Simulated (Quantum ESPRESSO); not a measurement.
# AlIr (Pm-3m) in Quantum ESPRESSO: a series of runs

Runs on AlIr. Level: LDA. Tasks: Wannier functions, energy-loss spectrum.

All numbers are computed with Quantum ESPRESSO 7.5; they aren't measurements. Logs are shortened: lines on timing, memory, paths and dates and some standing lists are left out, and cuts for length are marked.

### 1 Starting point

It takes space group Pm-3m (No. 221, cubic). The conventional cell has a = 2.995 Å, b = 2.995 Å, c = 2.995 Å, α = 90.00°, β = 90.00°, γ = 90.00°. Around Ir (site symmetry m-3m) lie 8 Al at 2.59 Å. Al (site symmetry m-3m) has 8 Ir at 2.59 Å as nearest neighbours.

The cell comes from a database or a generator and needn't be the stable form of this composition.

### 2 Wannier functions, LDA

The input, pw.in:

```
&CONTROL
  calculation = 'scf'
  prefix = 'pwscf'
  outdir = './tmp'
  pseudo_dir = './pseudo'
  tprnfor = .true.
  tstress = .true.
  disk_io = 'low'
/
&SYSTEM
  ibrav = 0
  nat = 2
  ntyp = 2
  ecutwfc = 56
  nbnd = 16
  occupations = 'smearing'
  smearing = 'fd'
  degauss = 0.00367493
/
&ELECTRONS
  conv_thr = 4d-10
  electron_maxstep = 120
  mixing_beta = 0.5
/
ATOMIC_SPECIES
Ir   192.2170 Ir.upf
Al    26.9815 Al.upf
CELL_PARAMETERS angstrom
   2.9945548500    0.0000000000    0.0000000000
   0.0000000000    2.9945548500    0.0000000000
   0.0000000000    0.0000000000    2.9945548500
ATOMIC_POSITIONS angstrom
Ir     1.4972774250    1.4972774250    1.4972774250
Al     0.0000000000    0.0000000000    0.0000000000
K_POINTS automatic
7 7 7 0 0 0
```

The input, nscf.in:

```
&CONTROL
  calculation = 'nscf'
  prefix = 'pwscf'
  outdir = './tmp'
  pseudo_dir = './pseudo'
  disk_io = 'low'
/
&SYSTEM
  ibrav = 0
  nat = 2
  ntyp = 2
  ecutwfc = 56
  nbnd = 26
  occupations = 'smearing'
  smearing = 'fd'
  degauss = 0.00367493
  nosym = .true.
  noinv = .true.
/
&ELECTRONS
  conv_thr = 1d-09
  electron_maxstep = 120
  mixing_beta = 0.5
  diago_full_acc = .true.
  startingwfc = 'random'
/
ATOMIC_SPECIES
Ir   192.2170 Ir.upf
Al    26.9815 Al.upf
CELL_PARAMETERS angstrom
   2.9945548500    0.0000000000    0.0000000000
   0.0000000000    2.9945548500    0.0000000000
   0.0000000000    0.0000000000    2.9945548500
ATOMIC_POSITIONS angstrom
Ir     1.4972774250    1.4972774250    1.4972774250
Al     0.0000000000    0.0000000000    0.0000000000
K_POINTS crystal
125
  0.00000000   0.00000000   0.00000000 8.00000000e-03
  0.00000000   0.00000000   0.20000000 8.00000000e-03
  0.00000000   0.00000000   0.40000000 8.00000000e-03
  0.00000000   0.00000000   0.60000000 8.00000000e-03
  0.00000000   0.00000000   0.80000000 8.00000000e-03
  0.00000000   0.20000000   0.00000000 8.00000000e-03
[... 117 lines left out ...]
  0.80000000   0.80000000   0.60000000 8.00000000e-03
  0.80000000   0.80000000   0.80000000 8.00000000e-03
```

The input, pw2wan.in:

```
&INPUTPP
  prefix = 'pwscf'
  outdir = './tmp'
  seedname = 'w'
  write_mmn = .true.
  write_amn = .true.
  scdm_proj = .true.
  scdm_entanglement = 'erfc'
  scdm_mu = 21.69
  scdm_sigma = 3
/
```

The input, bands.in:

```
&CONTROL
  calculation = 'bands'
  prefix = 'pwscf'
  outdir = './tmp'
  pseudo_dir = './pseudo'
  disk_io = 'low'
/
&SYSTEM
  ibrav = 0
  nat = 2
  ntyp = 2
  ecutwfc = 56
  nbnd = 26
  occupations = 'smearing'
  smearing = 'fd'
  degauss = 0.00367493
/
&ELECTRONS
  conv_thr = 1d-08
  electron_maxstep = 120
  mixing_beta = 0.5
  diago_full_acc = .true.
  startingwfc = 'random'
/
ATOMIC_SPECIES
Ir   192.2170 Ir.upf
Al    26.9815 Al.upf
CELL_PARAMETERS angstrom
   2.9945548500    0.0000000000    0.0000000000
   0.0000000000    2.9945548500    0.0000000000
   0.0000000000    0.0000000000    2.9945548500
ATOMIC_POSITIONS angstrom
Ir     1.4972774250    1.4972774250    1.4972774250
Al     0.0000000000    0.0000000000    0.0000000000
K_POINTS crystal
71
  0.00000000   0.00000000   0.00000000 1
  0.00000000   0.05555600   0.00000000 1
  0.00000000   0.11111100   0.00000000 1
  0.00000000   0.16666700   0.00000000 1
  0.00000000   0.22222200   0.00000000 1
  0.00000000   0.27777800   0.00000000 1
[... 63 lines left out ...]
  0.50000000   0.50000000   0.44444400 1
  0.50000000   0.50000000   0.50000000 1
```

The input, w.win:

```
num_wann = 13
num_bands = 22
auto_projections = true
dis_num_iter = 0
num_iter = 1200
search_shells = 100
kmesh_tol = 1.0d-4
conv_tol = 1.0d-8
conv_window = 4
num_print_cycles = 200
fermi_energy = 18.686
bands_plot = true
write_hr = true
mp_grid = 5 5 5
exclude_bands = 1-4
begin unit_cell_cart
ang
  2.9945548500   0.0000000000   0.0000000000
  0.0000000000   2.9945548500   0.0000000000
  0.0000000000   0.0000000000   2.9945548500
end unit_cell_cart
begin atoms_frac
Ir   0.5000000000   0.5000000000   0.5000000000
Al   0.0000000000   0.0000000000   0.0000000000
end atoms_frac
begin kpoint_path
G   0.0000000000   0.0000000000   0.0000000000  X   0.0000000000   0.5000000000   0.0000000000
X   0.0000000000   0.5000000000   0.0000000000  M   0.5000000000   0.5000000000   0.0000000000
M   0.5000000000   0.5000000000   0.0000000000  G   0.0000000000   0.0000000000   0.0000000000
G   0.0000000000   0.0000000000   0.0000000000  R   0.5000000000   0.5000000000   0.5000000000
R   0.5000000000   0.5000000000   0.5000000000  X   0.0000000000   0.5000000000   0.0000000000
M   0.5000000000   0.5000000000   0.0000000000  R   0.5000000000   0.5000000000   0.5000000000
end kpoint_path
bands_num_points = 9
begin kpoints
  0.00000000   0.00000000   0.00000000
  0.00000000   0.00000000   0.20000000
  0.00000000   0.00000000   0.40000000
  0.00000000   0.00000000   0.60000000
  0.00000000   0.00000000   0.80000000
  0.00000000   0.20000000   0.00000000
[... 117 lines left out ...]
  0.80000000   0.80000000   0.60000000
  0.80000000   0.80000000   0.80000000
end kpoints
```

Potentials or basis: PseudoDojo 0.4.1 SR LDA standard.

Run with:

```sh
$ OMP_NUM_THREADS=1 pw.x -in pw.in > pw.out
$ OMP_NUM_THREADS=1 pw.x -in nscf.in > nscf.out
$ wannier90.x -pp w
$ OMP_NUM_THREADS=1 pw2wannier90.x -in pw2wan.in > pw2wan.out
$ wannier90.x w
$ OMP_NUM_THREADS=1 pw.x -in bands.in > bands.out
```

pw.out:

```text
This program is part of the open-source Quantum ESPRESSO suite
     for quantum simulation of materials; please cite
[... 9 lines left out ...]
     --------------------
     sticks:   dense  smooth     PW     G-vecs:    dense   smooth      PW
     Sum         577     577    177                10251    10251    1743

     Using Slab Decomposition

     bravais-lattice index     =            0
     lattice parameter (alat)  =       5.6589  a.u.
     unit-cell volume          =     181.2147 (a.u.)^3
     number of atoms/cell      =            2
     number of atomic types    =            2
     number of electrons       =        20.00
     number of Kohn-Sham states=           16
     kinetic-energy cutoff     =      56.0000  Ry
     charge density cutoff     =     224.0000  Ry
     scf convergence threshold =      4.0E-10
     mixing beta               =       0.5000
     number of iterations used =            8  plain     mixing
     Exchange-correlation= SLA  PW   NOGX NOGC
                           (   1   4   0   0   0   0   0)

     celldm(1)=   5.658889  celldm(2)=   0.000000  celldm(3)=   0.000000
     celldm(4)=   0.000000  celldm(5)=   0.000000  celldm(6)=   0.000000

     crystal axes: (cart. coord. in units of alat)
               a(1) = (   1.000000   0.000000   0.000000 )
               a(2) = (   0.000000   1.000000   0.000000 )
               a(3) = (   0.000000   0.000000   1.000000 )

     reciprocal axes: (cart. coord. in units 2 pi/alat)
               b(1) = (  1.000000  0.000000  0.000000 )
               b(2) = (  0.000000  1.000000  0.000000 )
               b(3) = (  0.000000  0.000000  1.000000 )

     PseudoPot. # 1 for Ir read from file:
     Ir.upf
     Pseudo is Norm-conserving + core correction, Zval = 17.0
     Generated using ONCVPSP code by D. R. Hamann
     Using radial grid of 1296 points,  8 beta functions with:
                l(1) =   0
                l(2) =   0
                l(3) =   1
                l(4) =   1
                l(5) =   2
                l(6) =   2
                l(7) =   3
                l(8) =   3

     PseudoPot. # 2 for Al read from file:
     Al.upf
     Pseudo is Norm-conserving + core correction, Zval =  3.0
     Generated using ONCVPSP code by D. R. Hamann
     Using radial grid of 1854 points,  6 beta functions with:
                l(1) =   0
                l(2) =   0
                l(3) =   1
                l(4) =   1
                l(5) =   2
                l(6) =   2

     atomic species   valence    mass     pseudopotential
     Ir               17.00   192.21700     Ir( 1.00)
     Al                3.00    26.98150     Al( 1.00)

     48 Sym. Ops., with inversion, found

   Cartesian axes

     site n.     atom                  positions (alat units)
         1        Ir     tau(   1) = (   0.5000000   0.5000000   0.5000000  )
         2        Al     tau(   2) = (   0.0000000   0.0000000   0.0000000  )

     number of k points=    20  Fermi-Dirac smearing, width (Ry)=  0.0037
                       cart. coord. in units 2pi/alat
        k(    1) = (   0.0000000   0.0000000   0.0000000), wk =   0.0058309
        k(    2) = (   0.0000000   0.0000000   0.1428571), wk =   0.0349854
        k(    3) = (   0.0000000   0.0000000   0.2857143), wk =   0.0349854
        k(    4) = (   0.0000000   0.0000000   0.4285714), wk =   0.0349854
        k(    5) = (   0.0000000   0.1428571   0.1428571), wk =   0.0699708
        k(    6) = (   0.0000000   0.1428571   0.2857143), wk =   0.1399417
[... 12 lines left out ...]
        k(   19) = (   0.2857143   0.4285714   0.4285714), wk =   0.1399417
        k(   20) = (   0.4285714   0.4285714   0.4285714), wk =   0.0466472

     Dense  grid:    10251 G-vectors     FFT dimensions: (  27,  27,  27)

     Initial potential from superposition of free atoms

     starting charge      19.9977, renormalised to      20.0000
     Starting wfcs are   14 randomized atomic wfcs +    2 random wfcs

     Self-consistent Calculation

     iteration #  1     ecut=    56.00 Ry     beta= 0.50
     Davidson diagonalization with overlap
     ethr =  1.00E-02,  avg # of iterations =  4.0

     Threshold (ethr) on eigenvalues was too large:
     Diagonalizing with lowered threshold

     Davidson diagonalization with overlap
     ethr =  1.17E-04,  avg # of iterations =  4.0

     total energy              =    -234.79049076 Ry
     estimated scf accuracy    <       0.02332461 Ry

     iteration #  2     ecut=    56.00 Ry     beta= 0.50
     Davidson diagonalization with overlap
     ethr =  1.17E-04,  avg # of iterations =  1.2

     total energy              =    -234.78971090 Ry
     estimated scf accuracy    <       0.00406578 Ry

     iteration #  3     ecut=    56.00 Ry     beta= 0.50
     Davidson diagonalization with overlap
     ethr =  2.03E-05,  avg # of iterations =  2.4

     total energy              =    -234.78998262 Ry
     estimated scf accuracy    <       0.00076126 Ry
[... 26 lines left out ...]
     total energy              =    -234.79012423 Ry
     estimated scf accuracy    <          3.6E-09 Ry

     iteration #  8     ecut=    56.00 Ry     beta= 0.50
     Davidson diagonalization with overlap
     ethr =  1.82E-11,  avg # of iterations =  2.5

     total energy              =    -234.79012424 Ry
     estimated scf accuracy    <          1.1E-09 Ry

     iteration #  9     ecut=    56.00 Ry     beta= 0.50
     Davidson diagonalization with overlap
     ethr =  5.26E-12,  avg # of iterations =  2.0

     End of self-consistent calculation

          k = 0.0000 0.0000 0.0000 (  1309 PWs)   bands (ev):

   -74.2256 -30.9275 -30.9275 -30.9275   6.4022  12.8365  12.8365  16.8945
    16.8945  16.8945  22.8526  22.8526  22.8526  28.6056  28.6056  29.9751

          k = 0.0000 0.0000 0.1429 (  1289 PWs)   bands (ev):

   -74.2244 -30.9572 -30.9250 -30.9250   6.8106  12.9668  12.9782  16.4120
    16.4120  16.9461  21.2532  23.6363  23.6363  27.6246  29.2135  31.8098

          k = 0.0000 0.0000 0.2857 (  1286 PWs)   bands (ev):

   -74.2220 -31.0238 -30.9195 -30.9195   7.9530  12.9291  13.2836  15.5709
    15.5709  17.0650  19.3419  25.3700  25.3700  25.9044  29.6287  33.0420

          k = 0.0000 0.0000 0.4286 (  1270 PWs)   bands (ev):

   -74.2199 -31.0766 -30.9150 -30.9150   9.5368  11.8502  13.5676  15.0323
    15.0323  17.1635  18.8843  24.7554  27.2591  27.2591  29.9408  30.7137
[... 68 lines left out ...]
   -74.2134 -31.0562 -31.0004 -30.9989  11.1497  12.8018  12.9307  15.3150
    15.5058  17.2408  20.0057  22.7372  24.2989  25.6194  26.6070  29.5237

          k = 0.2857 0.4286 0.4286 (  1282 PWs)   bands (ev):

   -74.2116 -31.0509 -31.0505 -30.9946  11.3322  12.6112  12.7340  15.4083
    17.4750  17.8273  20.1349  21.3810  22.2450  26.1138  27.3905  28.2374

          k = 0.4286 0.4286 0.4286 (  1301 PWs)   bands (ev):

   -74.2099 -31.0457 -31.0453 -31.0453  11.7711  12.1186  12.1186  17.7120
    17.7120  18.8377  20.1438  21.4028  21.4028  25.6245  26.5566  26.5566

     the Fermi energy is    18.6860 ev

!    total energy              =    -234.79012424 Ry
     estimated scf accuracy    <          6.2E-13 Ry
     smearing contrib. (-TS)   =      -0.00024427 Ry
     internal energy E=F+TS    =    -234.78987996 Ry

     The total energy is F=E-TS. E is the sum of the following terms:
     one-electron contribution =     -73.05167819 Ry
     hartree contribution      =      47.17612572 Ry
     xc contribution           =     -45.04608499 Ry
     ewald contribution        =    -163.86824251 Ry

     convergence has been achieved in   9 iterations

     Forces acting on atoms (cartesian axes, Ry/au):

     atom    1 type  1   force =     0.00000000    0.00000000    0.00000000
     atom    2 type  2   force =     0.00000000    0.00000000    0.00000000

     Total force =     0.000000     Total SCF correction =     0.000000

     Computing stress (Cartesian axis) and pressure

          total   stress  (Ry/bohr**3)                   (kbar)     P=      -76.46
  -0.00051980   0.00000000   0.00000000          -76.46        0.00        0.00
   0.00000000  -0.00051980   0.00000000            0.00      -76.46        0.00
   0.00000000   0.00000000  -0.00051980            0.00        0.00      -76.46

=------------------------------------------------------------------------------=
   JOB DONE.
=------------------------------------------------------------------------------=
```

Wall time 62 s (1 thread of Intel Xeon 6975P-C (Granite Rapids), shared host); peak memory 0.09 GiB.

What came out:

```yaml
Free_energy: -3194.4824 eV
Pressure: -7.6 GPa
Band_gap_on_the_k_mesh: none (metal or under the smearing width)
Total_Wannier_spread: 36.36 Å² over 13 functions
RMS_miss_of_the_Wannier_bands: 0.087 eV
```

Levels at the corners of the path, in eV from the Fermi level:
```
point  band 6  band 7  band 8  band 9  band 10  band 11  band 12  band 13  band 14  band 15
    Γ   -5.85   -5.85   -1.79   -1.79    -1.79     4.17     4.17     4.17     9.92     9.92
    X   -7.30   -5.07   -3.73   -3.73    -1.51     0.21     5.91     9.05     9.05    11.31
    M   -5.75   -3.27   -3.27   -3.24    -3.24    -0.28     2.17     5.05     8.80    12.54
    Γ   -5.85   -5.85   -1.79   -1.79    -1.79     4.17     4.17     4.17     9.92     9.92
    R   -6.76   -6.76   -0.17   -0.17     0.86     2.02     2.02     2.02     6.39     7.63
    X   -7.30   -5.07   -3.73   -3.73    -1.51     0.21     5.91     9.05     9.05    11.31
    M   -5.75   -3.27   -3.27   -3.24    -3.24    -0.28     2.17     5.05     8.80    12.54
    R   -6.76   -6.76   -0.17   -0.17     0.86     2.02     2.02     2.02     6.39     7.63
```

Wannier functions:
```csv
function,nearest atom,distance (Å),spread (Å²),on-site energy from the reference level (eV)
1,1 Ir,0.06,1.13,-1.37
2,1 Ir,0.12,1.29,-1.14
3,1 Ir,0.07,1.25,-1.02
4,1 Ir,0.03,1.00,-1.92
5,1 Ir,0.10,1.17,-1.60
6,1 Ir,1.29,2.75,2.49
7,1 Ir,1.00,4.61,4.62
8,2 Al,1.10,3.09,4.07
9,1 Ir,1.20,3.75,3.76
10,2 Al,0.94,4.70,6.54
11,2 Al,1.43,4.22,4.96
12,2 Al,1.09,4.08,5.28
13,1 Ir,1.25,3.32,3.21
```

Parts of the spread (Å²): invariant 20.07, diagonal 0.894, off-diagonal 15.39, total 36.36. Against the direct bands the interpolation misses by 87 meV (root mean square) and 478 meV at most, for states up to 1 eV over the reference level.

Caveat: the k mesh is coarse; spin-orbit coupling is left out, which moves the levels of the heavy elements.

(Continued in part 2 of 2.)
